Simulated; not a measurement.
Input deck for the program, then the block of the output on the nuclei.

The cell is a Materials Project structure (computed, not necessarily an observed phase), atoms as given.

```yaml
crystal:
  lattice:
    - [6.9714699473, 0.0, 0.0]
    - [-3.4857349736, 6.0374700761, 0.0]
    - [0.0, 0.0, 5.6681]
  atoms:
    - { symbol: In, position: [0.169609, 0.830391, 0.49908] }
    - { symbol: In, position: [0.660782, 0.830391, 0.49908] }
    - { symbol: In, position: [0.169609, 0.339218, 0.49908] }
    - { symbol: In, position: [0.830391, 0.660782, 0.99908] }
    - { symbol: In, position: [0.339218, 0.169609, 0.99908] }
    - { symbol: In, position: [0.830391, 0.169609, 0.99908] }
    - { symbol: Ga, position: [0.6666666667, 0.3333333333, 0.499384] }
    - { symbol: Ga, position: [0.3333333333, 0.6666666667, 0.999384] }
    - { symbol: "N", position: [0.1769595, 0.8230405, 0.885769] }
    - { symbol: "N", position: [0.646081, 0.8230405, 0.885769] }
    - { symbol: "N", position: [0.1769595, 0.353919, 0.885769] }
    - { symbol: "N", position: [0.6666666667, 0.3333333333, 0.846069] }
    - { symbol: "N", position: [0.3333333333, 0.6666666667, 0.346069] }
    - { symbol: "N", position: [0.8230405, 0.646081, 0.385769] }
    - { symbol: "N", position: [0.353919, 0.1769595, 0.385769] }
    - { symbol: "N", position: [0.8230405, 0.1769595, 0.385769] }
kpoints:
  mp_grid: { grid: [6, 6, 6] }
scf:
  occupations: { method: fermi_dirac, width: 0.05 }
hamiltonian:
  xc: pbe
  pseudopotentials: { kind: paw, frozen_core: stored }
output:
  forces: true
  stress: true
  populations: true
  efg: { quadrupole_moments_barn: { In: 0.772, Ga: 0.107, "N": 0.02044 } }
  write_density: true
  write_potential: true
  elf: true
  volumetric_format: npy
basis:
  ecutwfc: 550
```

```sh
dft run input.yaml --threads 1 --pin off --max-ram 3072MiB --backend cpu --events-out ev --progress --plain --runs-dir out
```

Of the output, the block on the nuclei alone is shown; the set-up, the SCF iterations, energies, forces and stress are cut. One atom of each set with nearly equal values is shown.

```
--- PAW observables at the nuclei: V_zz in 10²¹ V/m², potentials from the cell's mean, atoms counted from 1 ---
  atom   1  In V_zz =    +3.145526   η = 0.2396   by run symmetry: allowed   C_q = +58.7172 MHz
            electrostatic potential = -7940.264741 V   contact ρ = none
  atom   7  Ga V_zz =    -0.745518   η = 0.0000   by run symmetry: allowed   C_q = -1.9288 MHz
            electrostatic potential = -4134.643173 V   contact ρ = none
  atom   9  N  V_zz =    +0.794865   η = 0.4313   by run symmetry: allowed   C_q = +0.3929 MHz
            electrostatic potential = -518.075345 V   contact ρ = none
  atom  12  N  V_zz =    +0.925244   η = 0.0000   by run symmetry: allowed   C_q = +0.4573 MHz
            electrostatic potential = -518.254181 V   contact ρ = none
```

Hardware: 1 thread of AMD EPYC 9R45 (Zen 5) (x86_64; 16 cores open to the job, memory cap 3.0 GiB, no GPU), a shared host with a load of 0.2 a core. Wall time 29 s, CPU time 29 s, peak memory 0.96 GiB.

The run finds no gap above 0.1 eV (a metal, or nearly one), so the gradients can move by 10 % or more with the k-mesh. Without spin–orbit coupling (the program notes it for In) the gradients can shift by some per cent, and by up to a factor of two, as the program warns. Semilocal functionals make gaps too small and can close them, so the real compound need not be a metal.
